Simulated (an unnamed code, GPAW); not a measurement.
Given: the input of a run of the unnamed code on TiAu. Measurements of this composition are mostly on another form, of space group No. 51.

The input input.yaml:

```yaml
crystal:
  lattice:
    - [3.254, 0.0, 0.0]
    - [0.0, 3.254, 0.0]
    - [0.0, 0.0, 3.254]
  atoms:
    - { symbol: Au, position: [0.0, 0.0, 0.0] }
    - { symbol: Ti, position: [0.5, 0.5, 0.5] }
kpoints:
  mp_grid: { grid: [8, 8, 8] }
scf:
  occupations: { method: gaussian, width: 0.05 }
hamiltonian:
  xc: lda
  pseudopotentials: { kind: all_electron, lapw: { basis_error: 0.001 } }
output:
  forces: true
  stress: true
  eigenvalues: true
```

Potentials or basis: all-electron LAPW, scalar-relativistic.

Command:

```sh
$ dft run input.yaml --threads 1 --pin off --max-ram 3072MiB --backend cpu --events-out ev --progress --plain --runs-dir out
```

**Question.** What does the same run look like in GPAW 26.7.0 (ASE script)? Potentials or basis there: the program's PAW data sets (release 1.2.1) made for this functional, cutoff 600 eV.

**Answer.** As run (cutoffs and basis follow the program's own potentials, and thresholds, step limits or extra output files can differ):

Contents of run.py:

```python
from ase import Atoms
from ase.dft.bandgap import bandgap
from ase.io import write
from ase.units import Bohr, GPa
from gpaw import GPAW, PW
from gpaw.elf import elf_from_dft_calculation

atoms = Atoms(['Au', 'Ti'],
              cell=[[3.254, 0.0, 0.0],
                    [0.0, 3.254, 0.0],
                    [0.0, 0.0, 3.254]],
              scaled_positions=[[0.0, 0.0, 0.0],
                                [0.5, 0.5, 0.5]],
              pbc=True)

calc = GPAW(mode=PW(600),
            xc='LDA',
            kpts={'size': (8, 8, 8), 'gamma': True},
            occupations={'name': 'methfessel-paxton', 'order': 0, 'width': 0.05},
            nbands=24,
            convergence={'density': 1e-05, 'energy': 1e-05},
            maxiter=150,
            txt='gpaw.txt')
atoms.calc = calc
energy = atoms.get_potential_energy()
forces = atoms.get_forces()
stress = atoms.get_stress()
calc.write('gs.gpw')
write('result.traj', atoms)
print(f'Energy: {energy:.6f} eV')
print('Forces (eV/A):')
print(forces.round(4))
print('Stress (GPa):', (stress / GPa).round(3))
print('Fermi level:', round(calc.get_fermi_level(), 4), 'eV')
print(f'Gap: {bandgap(calc)[0]:.4f} eV, direct: {bandgap(calc, direct=True)[0]:.4f} eV')

# fields on the real-space grid
write('density.cube', atoms, data=calc.get_pseudo_density() * Bohr**3)
write('potential.cube', atoms, data=calc.get_electrostatic_potential())
write('elf.cube', atoms, data=elf_from_dft_calculation(calc).data)
```

Potentials or basis: the program's PAW data sets (release 1.2.1) made for this functional, pw.

The run is started by

```sh
$ OMP_NUM_THREADS=1 python run.py
```

Both were run:

|  | unnamed code | GPAW |
| --- | --- | --- |
| Pressure | -9.3 GPa | -8.7 GPa |

Where the unnamed code's input types no cutoff or centring, it takes its own default and a Γ-centred mesh.

The two programs' LDA may be different fits to the electron gas.

Pressure is positive in compression.

Wall time with 2 atoms in the input: LDA single point in the unnamed code, 11 s, on one thread of Arm Neoverse V1. The hosts were shared, and the unnamed code was a development build.
